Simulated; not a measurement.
**ScH₂: strain energy, fitted**

ScH₂, Fm-3m, a = 4.763 Å. The structure is a COD entry; whether it is the stable form wasn't checked. The program: r2SCAN, PAW, 500 eV, Γ-centred 10×10×8 mesh on 6 atoms, Gaussian smearing 0.10 eV; no spin polarisation. Series: uniaxial strain along a, with b, c and atoms relaxed; x is the strain in per cent. The axes a, b, c are those of the computed cell (3.368, 3.368, 4.763 Å), along [1 1 0], [-1 1 0], [0 0 1] of the cell named above. y is the free energy over the unstrained cell, V0 = 9.007 Å³/atom.

```
x (%) y (meV/atom)
 -4.5             ?
 -3.0          4.64
 -1.5          1.11
  0.0          0.00
  1.5          1.12
  3.0          4.34
  4.5          9.55
```

**Question.** Fit y = c2 x² + c3 x³ to the other rows, turn c2 into a modulus, and predict the missing energy.

**Answer.** Least squares on the rows shown. y = 0.4980 x² − 0.005804 x³. In eV per unit strain² c2 is 4.980; this is Young's modulus along the axis (E = ½ Y V0 ε²): 2 × 4.980 × 160.2 / (9.007) = 177 GPa. At x = -4.5 the fit asked for gives 10.61 meV/atom. The run gave 10.78 meV/atom, so the fit is 0.17 meV/atom too low, 1.6 % of the span of the series, against an rms of 0.02 meV/atom on the fitted rows. The row lies outside the fitted range. With a term in x⁴ added, a fit to the same known rows predicts 10.56 meV/atom, further off still.

Wall times with 6 atoms in the input, where recorded: r2SCAN single point, 11 s; r2SCAN cell relaxation (6 runs), 67 s to 1.9 min each. They ran on one thread (processor not recorded). Launch command of the longest: `dft run input.yaml --threads 1 --pin off --max-ram 1331MiB --backend cpu --events-out ev --progress --plain --runs-dir out`. The times give a sense of scale, and aren't a controlled comparison. The program was a development build.
